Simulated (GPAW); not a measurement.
NiPt:

```
Pt Ni
1.0
     2.70994    0.00000    0.00000
     0.00000    2.70994    0.00000
     0.00000    0.00000    3.57832
Pt Ni
1 1
Direct
  0.00000 0.00000 0.00000
  0.50000 0.50000 0.50000
```

The cell comes from a database or a generator and needn't be the stable form of this composition.

* Program: GPAW 26.7.0
* Task: relaxation of cell and atoms
* Functional: PBEsol
* Potentials or basis: PAW data sets generated in the run's folder for this functional
* Cutoff: 600 eV
* Basis: pw
* k mesh: 7 × 7 × 5
* Occupations: fermi-dirac, width 0.05 eV
* Spin: collinear spin, ferromagnetic start
* Starting moments: [0.0, 1.0] μB

At the start: pressure -4.2 GPa; volume 13.14 Å³/atom.

Problem. Where does the relaxation end?

Solution. Over 5 steps the energy falls by 6.7 meV/atom and the volume is 12.92 Å³/atom (-1.7 %); space group P4/mmm (No. 123, to 0.05 Å); moment 0.98 μB per cell.

Step by step:
| step | energy change (eV) | largest force (eV/Å) | pressure (GPa) | volume (Å³) |
| --- | --- | --- | --- | --- |
| 1 | 0.0000 | 0.0000 | -4.19 | 26.28 |
| 2 | -0.0052 | 0.0000 | -2.52 | 26.09 |
| 3 | -0.0095 | 0.0000 | 0.72 | 25.74 |
| 4 | -0.0101 | 0.0000 | 0.75 | 25.74 |
| 5 | -0.0133 | 0.0000 | 0.10 | 25.84 |

Final structure:
```
Pt Ni
1.0
     2.66617    0.00000    0.00000
     0.00000    2.66617    0.00000
     0.00000    0.00000    3.63449
Pt Ni
1 1
Direct
  0.00000 0.00000 0.00000
  0.50000 0.50000 0.50000
```

Caveat: each step starts from the last one's moments, so a moment once lost doesn't come back; the stock nickel data set gives pressures a few GPa off other programs; the real-space grid changes only in steps as the cell moves.

Timing: the PBEsol cell relaxation behind this (2 atoms in its input) took 2 min of wall time on one thread of Intel Xeon Platinum 8375C (Ice Lake). The host was shared, so the time is rough.
